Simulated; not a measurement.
NaRhO2 (R-3m) from a database of computed structures at its r2SCAN geometry, run at 3 levels of theory. Non-magnetic throughout; all numbers are computed.

The PBE+SOC input:
```yaml
crystal:
  lattice:
    - [1.5580869638, 0.899561928, 5.1068750521]
    - [-1.5580869638, 0.899561928, 5.1068750521]
    - [0.0, -1.799123856, 5.1068750521]
  atoms:
    - { symbol: Na, position: [0.0, 0.0, 0.0] }
    - { symbol: Rh, position: [0.5, 0.5, 0.5] }
    - { symbol: O, position: [0.766324261, 0.766324261, 0.766324261] }
    - { symbol: O, position: [0.233675739, 0.233675739, 0.233675739] }
kpoints:
  mp_grid: { grid: [10, 10, 10] }
  band_path:
    path:
      - [0.0, 0.0, 0.0]
      - [0.5, 0.5, 0.5]
      - [0.8126481007, 0.1873518993, 0.5]
      - [0.5, -0.1873518993, 0.1873518993]
      - [0.5, 0.0, 0.0]
      - [0.3436759497, -0.3436759497, 0.0]
      - [0.6563240503, 0.0, 0.3436759497]
      - [0.5, 0.0, 0.5]
      - [0.302083, 0.302083, 0.463542]
      - [0.247396, 0.247396, -0.471354]
      - [0.2, 0.2, -0.5]
    npoints: 1
hamiltonian:
  xc: pbe
scf:
  occupations: { method: fixed }
  n_extra_bands: 10
magnetization:
  noncollinear: true
  spin_orbit: true
output:
  forces: true
  stress: true
  eigenvalues: true
```

Main results, then, where recorded, the levels near the gap in eV from the Fermi energy (columns number the bands from 0), one row a point of the path (Γ, T, H₂, H₀, L, S₀, S₂, F, (0.302, 0.302, 0.464), (0.247, 0.247, -0.471), (0.200, 0.200, -1/2)):
```
Crystal: 4 atoms, lattice volume = 42.947 Å³
Symmetry: 12 space group operations + 12 with time reversal
Magnetic group: BNS 166.98 (UNI 1328)
```
```
Basis set: ecut = 420 eV, 821 PW (Γ), FFT grids on a1−a3, a2−a3, a3
Bands: 48, of which v1, the nominal top of the filled ones, is band 38 counted from 1 (37 counted from 0)
k-points: 116 of 1000
Free energy (F): -9025.555064 eV
Fermi energy:    11.730297 eV
--- Forces (eV/Å), atoms counted from 1 ---
  atom   1  Na      0.00000      0.00000      0.00000
  atom   2  Rh      0.00000      0.00000      0.00000
  atom   3  O       0.00000      0.00000    -0.05779
  atom   4  O       0.00000      0.00000      0.05779
--- Stress (GPa, compression-positive) ---
        5.985373       0.000000       0.000000
        0.000000       5.985373       0.000000
        0.000000       0.000000       4.158619
  P = ⅓ Tr σ = 5.3765 GPa (53.765 kbar)
```
```tsv
band_30	band_31	band_32	band_33	band_34	band_35	band_36	band_37	band_38	band_39	band_40	band_41	band_42	band_43
-2.626	-2.626	-1.734	-1.734	-1.707	-1.707	-0.046	-0.046	2.601	2.601	2.697	2.697	3.190	3.190
-2.729	-2.729	-1.723	-1.723	-1.694	-1.694	-0.066	-0.066	2.667	2.667	2.765	2.765	5.310	5.310
-3.659	-3.659	-1.459	-1.459	-0.435	-0.435	-0.234	-0.234	1.964	1.964	2.090	2.090	8.226	8.226
-3.659	-3.659	-1.459	-1.459	-0.435	-0.435	-0.234	-0.234	1.964	1.964	2.090	2.090	8.226	8.226
-3.483	-3.483	-1.405	-1.405	-0.845	-0.845	-0.423	-0.423	1.926	1.926	2.602	2.602	8.420	8.420
-3.709	-3.709	-1.464	-1.464	-0.412	-0.412	-0.228	-0.228	1.977	1.977	2.068	2.068	8.315	8.315
-3.709	-3.709	-1.464	-1.464	-0.412	-0.412	-0.228	-0.228	1.977	1.977	2.068	2.068	8.315	8.315
-3.165	-3.165	-1.639	-1.639	-0.848	-0.848	-0.441	-0.441	2.069	2.069	2.631	2.631	6.806	6.806
-3.099	-3.099	-1.361	-1.361	-1.034	-1.034	0.013	0.013	1.802	1.802	2.558	2.558	5.540	5.540
-2.836	-2.836	-1.279	-1.279	-0.693	-0.693	-0.117	-0.117	1.310	1.310	2.473	2.473	6.630	6.630
-2.873	-2.873	-1.253	-1.253	-0.681	-0.681	-0.149	-0.149	1.331	1.331	2.473	2.473	6.708	6.708
```

The PBE+SOC gap is indirect, 1.30 eV (k = (0.302, 0.302, 0.464) to k = (0.247, 0.247, -0.471)), below the direct gap of 1.43 eV at k = (0.247, 0.247, -0.471).

Question: In the first input these blocks are replaced (the band path and keys that only write files left aside):
```yaml
kpoints:
  mp_grid: { grid: [6, 6, 6] }
hamiltonian:
  xc: hse06
output:
  eigenvalues: true
```
What comes out?

Answer:
```
Basis set: ecut = 420 eV, 821 PW (Γ), FFT grids on a1−a2, a2, −a2+a3
Bands: 48, of which v1, the nominal top of the filled ones, is band 38 counted from 1 (37 counted from 0)
k-points: 32 of 216
Exchange kernel: α = 0.2500, screened, ω = 0.2079 Å⁻¹, Wigner–Seitz truncation, v(0) = 1043.9330 eV·Å³, q-mesh 6×6×6
hybrid outer 1: dexx = +4.633e-2 eV, tail = 1.49e-4 eV
hybrid outer 2: dexx = +4.688e-6 eV, tail = 1.94e-7 eV, Δε = 7.40e-3 eV
Free energy (F): -9024.827037 eV
Fermi energy:    10.309619 eV
```
```tsv
band_30	band_31	band_32	band_33	band_34	band_35	band_36	band_37	band_38	band_39	band_40	band_41	band_42	band_43
-2.269	-2.269	-2.054	-2.054	-1.961	-1.961	-0.140	-0.140	4.548	4.548	4.692	4.692	5.148	5.148
-2.360	-2.360	-2.039	-2.039	-1.944	-1.944	-0.095	-0.095	4.617	4.617	4.765	4.765	7.298	7.298
-3.383	-3.383	-1.792	-1.792	-0.589	-0.589	-0.350	-0.350	3.963	3.963	4.074	4.074	10.309	10.309
-3.383	-3.383	-1.792	-1.792	-0.589	-0.589	-0.350	-0.350	3.963	3.963	4.074	4.074	10.309	10.309
-3.278	-3.278	-1.531	-1.531	-1.170	-1.170	-0.606	-0.606	3.894	3.894	4.587	4.587	10.470	10.470
-3.428	-3.428	-1.804	-1.804	-0.554	-0.554	-0.352	-0.352	3.971	3.971	4.056	4.056	10.400	10.400
-3.428	-3.428	-1.804	-1.804	-0.554	-0.554	-0.352	-0.352	3.971	3.971	4.056	4.056	10.400	10.400
-2.917	-2.917	-1.750	-1.750	-1.178	-1.178	-0.657	-0.657	4.073	4.073	4.622	4.622	8.771	8.771
-2.773	-2.773	-1.491	-1.491	-1.119	-1.119	-0.002	-0.002	3.686	3.686	4.551	4.551	7.644	7.644
-2.557	-2.557	-1.374	-1.374	-0.848	-0.848	-0.181	-0.181	3.220	3.220	4.482	4.482	8.798	8.798
-2.611	-2.611	-1.336	-1.336	-0.851	-0.851	-0.232	-0.232	3.247	3.247	4.481	4.481	8.886	8.886
```
The HSE06+SOC gap is indirect, 3.22 eV (k = (1/3, 1/3, -1/2) to k = (0.247, 0.247, -0.471)), below the direct gap of 3.40 eV at k = (0.247, 0.247, -0.471).

Question: In the first input these blocks are replaced (the band path and keys that only write files left aside):
```yaml
kpoints:
  mp_grid: { grid: [6, 6, 6] }
hamiltonian:
  xc: pbe0
scf:
  occupations: { method: fixed }
  n_extra_bands: 5
```
(magnetization left out)
What comes out?

Answer:
```
Basis set: ecut = 420 eV, 821 PW (Γ), FFT grids on a1−a3, a2−a3, a3
Bands: 24, of which v1, the nominal top of the filled ones, is band 19 counted from 1 (18 counted from 0)
k-points: 32 of 216
hybrid outer 1: dexx = +6.834e-2 eV, tail = 1.87e-4 eV
hybrid outer 2: dexx = +3.967e-6 eV, tail = 1.02e-7 eV, Δε = 6.15e-3 eV, ΔF = 1.49e-2 eV/Å
hybrid outer 3: dexx = +9.207e-9 eV, tail = 4.20e-9 eV, Δε = 2.58e-4 eV, ΔF = 6.23e-6 eV/Å
Free energy (F): -9025.580206 eV
Fermi energy:    9.891136 eV
--- Forces (eV/Å), atoms counted from 1 ---
  atom   1  Na      0.00000      0.00000      0.00000
  atom   2  Rh      0.00000      0.00000      0.00000
  atom   3  O       0.00000      0.00000      0.32055
  atom   4  O       0.00000      0.00000    -0.32055
--- Stress (GPa, compression-positive) ---
       -3.671972       0.000000       0.000000
        0.000000      -3.671972       0.000000
        0.000000       0.000000      -0.566362
  P = ⅓ Tr σ = -2.6368 GPa (-26.368 kbar)
```
```tsv
band_15	band_16	band_17	band_18	band_19	band_20	band_21
-2.255	-2.002	-2.002	-0.153	5.416	5.416	5.918
-2.347	-1.987	-1.987	-0.105	5.489	5.489	8.092
-3.361	-1.784	-0.532	-0.392	4.753	4.858	11.090
-3.361	-1.784	-0.532	-0.392	4.753	4.858	11.090
-3.272	-1.495	-1.150	-0.648	4.684	5.381	11.253
-3.405	-1.796	-0.475	-0.416	4.763	4.838	11.181
-3.405	-1.796	-0.475	-0.416	4.763	4.838	11.181
-2.900	-1.728	-1.151	-0.699	4.868	5.417	9.552
-2.755	-1.482	-1.099	-0.002	4.466	5.341	8.439
-2.531	-1.363	-0.820	-0.185	3.984	5.274	9.594
-2.587	-1.322	-0.822	-0.240	4.013	5.273	9.681
```
With PBE0 the valence top lies at k = (1/3, 1/3, -1/2) and the conduction bottom at k = (0.247, 0.247, -0.471), 3.98 eV higher; the smallest vertical gap, at k = (0.247, 0.247, -0.471), is 4.17 eV. With the atoms held, the mean pressure is -2.6 GPa (compression positive). The stress of a hybrid is loosely converged here.

The hybrids run on coarser meshes, which limits their stresses and small splittings of levels.

Totals of different functionals, or with and without spin-orbit coupling, can't be compared.

Only the levels marked +SOC include spin-orbit coupling.

Run times: 6 timed runs behind this (inputs of 4 atoms) took 4.7 s to 8.2 min of wall time each (median 21 s), on 2 threads of Arm Neoverse V1. For example: PBE band structure, 4.7 s; PBE relaxation, 11 s; r2SCAN relaxation, 18 s; PBE0 single point, 1.9 min. Launch command: `dft run input.yaml --threads 2 --pin off --max-ram 2211MiB --backend cpu --events-out ev --progress --plain --runs-dir out`. This isn't a like-for-like benchmark. The hosts were shared with other jobs. The program was a development build.
